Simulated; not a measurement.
## A failed SCF run of V2O3

System: V2O3, the coordinates of a database entry, unrelaxed (space group R-3c); the cell holds 10 atoms. Forces or pressure are large there, so the entry is far from the computed equilibrium and may be faulty or of a sample under other conditions, or the chosen U doesn't suit it. Source: COD entry 9008083; the sample's temperature and pressure aren't taken into account, and it need not be the stable phase.

Level of theory: DFT, PBE+U, PAW, plane waves, scalar-relativistic in a development build ahead of 0.2.0.

```yaml
crystal:
  lattice:
    - [2.47600048, 1.42951954, 4.66733]
    - [-2.47600048, 1.42951954, 4.66733]
    - [0.0, -2.85903908, 4.66733]
  atoms:
    - { symbol: V, position: [0.8463, 0.8463, 0.8463], spin: 2.0 }
    - { symbol: V, position: [0.6537, 0.6537, 0.6537], spin: -2.0 }
    - { symbol: V, position: [0.1537, 0.1537, 0.1537], spin: -2.0 }
    - { symbol: V, position: [0.3463, 0.3463, 0.3463], spin: 2.0 }
    - { symbol: O, position: [0.065, 0.435, 0.75] }
    - { symbol: O, position: [0.75, 0.065, 0.435] }
    - { symbol: O, position: [0.435, 0.75, 0.065] }
    - { symbol: O, position: [0.935, 0.565, 0.25] }
    - { symbol: O, position: [0.25, 0.935, 0.565] }
    - { symbol: O, position: [0.565, 0.25, 0.935] }
magnetization:
  spin_polarized: true
hamiltonian:
  xc: pbe
  pseudopotentials: { kind: paw }
  hubbard: { sites: [{ species: V, l: d, u_eff: 6.5 }] }
basis:
  ecutwfc: 420
kpoints:
  mp_grid: { grid: [4, 4, 4] }
scf:
  occupations: { method: fermi_dirac, width: 0.02 }
  lower_state_search: "off"
  algorithm: density_mixing
  max_iter: 70
  mixing: { algorithm: anderson, ndim: 1, beta: 0.2, preconditioner: kerker }
output:
  forces: true
  stress: true
```

The starting density is a sum of atomic densities.

A static U favours moments and orbital order; the result depends on U and need not be the measured state. Only one magnetic start was run, with no search, so the state need not be the lowest.

Launched as:
```sh
dft run input.yaml --threads 2 --pin off --max-ram 5120MiB --backend cpu --events-out ev --progress --plain --runs-dir out
```

Time: 31 s on 2 threads of Arm Neoverse V2 (shared host), peak memory 0.42 GiB.

| iteration | Harris–Foulkes energy + 15038 (eV) | largest residual (eV) | M (μB) | absolute moment (μB) |
| --- | --- | --- | --- | --- |
| 1 | 0.7109 | 4.66e+00 | 0.00 | 9.35 |
| 2 | -0.6310 | 2.85e+00 | 0.00 | 9.47 |
| 3 | -1.7563 | 2.03e+00 | 0.00 | 9.36 |
| 4 | -3.0311 | 1.65e+00 | 0.00 | 9.18 |
| 5 | -4.3123 | 1.30e+00 | 0.00 | 9.00 |
| 6 | -5.3470 | 1.01e+00 | 0.00 | 8.86 |
| 7 | -6.1122 | 7.75e-01 | 0.00 | 8.73 |
| 14 | -7.8073 | 1.30e-01 | 0.00 | 8.30 |
| 20 | -7.9562 | 3.42e-02 | 0.00 | 8.19 |
| 26 | -7.9825 | 1.05e-02 | 0.00 | 8.13 |
| 32 | -7.9895 | 3.53e-03 | 0.00 | 8.11 |
| 39 | -7.9922 | 1.06e-03 | 0.00 | 8.10 |
| 45 | -7.9930 | 3.88e-04 | 0.00 | 8.09 |
| 51 | -7.9933 | 1.44e-04 | 0.00 | 8.09 |
| 57 | -7.9934 | 5.35e-05 | 0.00 | 8.09 |
| 64 | -7.9934 | 1.69e-05 | 0.00 | 8.09 |
| 66 | -7.9934 | 1.22e-05 | 0.00 | 8.09 |
| 67 | -7.9934 | 1.03e-05 | 0.00 | 8.09 |
| 68 | -7.9934 | 8.77e-06 | 0.00 | 8.09 |
| 69 | -7.9934 | 7.44e-06 | 0.00 | 8.09 |
| 70 | -7.9934 | 6.32e-06 | 0.00 | 8.09 |

The run ends with: did not converge after 70 iterations: dr2 = 6.32e-6 (threshold 1.00e-7), under the density mixer `anderson` [...]

Problem. What is going wrong, and which changes make it converge?

Solution. The residual is still falling at the end, but too slowly: by 5.9 decades in 70 iterations (from 4.7e+00 to 6.3e-06 eV); the run has run out of iterations. The setting at fault is “linear mixing, β 0.2, Kerker”: with the default settings (MSR1 mixing, preconditioner Kerker) the same cell converges in 21 iterations, antiferromagnetic, site moments V1 1.53, V2 -1.53, V3 -1.53, V4 1.53 μB, total 0.00 μB per cell, a gap of 3.03 eV on the k-mesh. Kerker's filter damps long waves as a metal needs it; this cell has a gap, so the filter holds those waves back more than necessary. Changes that cure it: iteration limit raised to 200 (96 iterations); mixing history raised to 8 (27 iterations); β raised to 0.5 (38 iterations). No help: β lowered to 0.05 (still too slow, last residual 6e-02 eV).
